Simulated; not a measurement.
Input of a run:

File input.yaml:

```yaml
crystal:
  lattice:
    - [3.63966418, 0.0, 0.0]
    - [-1.81983209, 3.1520416411, 0.0]
    - [0.0, 0.0, 6.05556247]
  atoms:
    - { symbol: Hf, position: [0.0, 0.0, 0.0] }
    - { symbol: S, position: [0.3333333333, 0.6666666667, 0.23604795] }
    - { symbol: S, position: [0.6666666667, 0.3333333333, 0.76395205] }
hamiltonian:
  xc: pbesol
  pseudopotentials: { kind: paw }
kpoints:
  mp_grid: { grid: [7, 7, 4] }
scf:
  occupations: { method: fixed }
output:
  forces: true
  stress: true
elastic:
  mode: relaxed_ion
  stencil: two_point
```

Potentials or basis: built-in PAW.

Launch:

```bash
$ dft run input.yaml --threads 2 --pin off --max-ram 5120MiB --backend cpu --events-out ev --progress --plain --runs-dir out
```

**Question.** Estimate the Voigt bulk modulus.

**Answer.** 33 GPa.

**Question.** Predict the pressure.

**Answer.** -1.4 GPa.

**Question.** Estimate the band gap on the k mesh.

**Answer.** 1.14 eV, indirect (least direct gap 1.83 eV).

Stress tensor (GPa, compression positive):
```
-1.93  0.00  0.00
 0.00 -1.93  0.00
 0.00  0.00 -0.26
```

Caveat: odd divisions of the mesh miss points on the zone boundary, where band edges often lie, so the gap on the mesh can be too wide; spin-orbit coupling is left out, which moves the levels of the heavy elements; this functional lacks dispersion, which binds the layers, so the pressure and a relaxed spacing across them are unreliable; the PAW data sets come from PBE, with cores solved anew for the run's functional, which leaves a small shift of forces and pressure.

The gap isn't set beside the measured one, since this odd mesh misses points on the zone boundary.

Time and hardware: the PBEsol elastic-constant run behind this (3 atoms in its input) took 39 s on 2 threads of Intel Xeon Platinum 8488C (Sapphire Rapids), with a peak memory of 0.49 GiB. The host was shared with other jobs. The program was a development build.
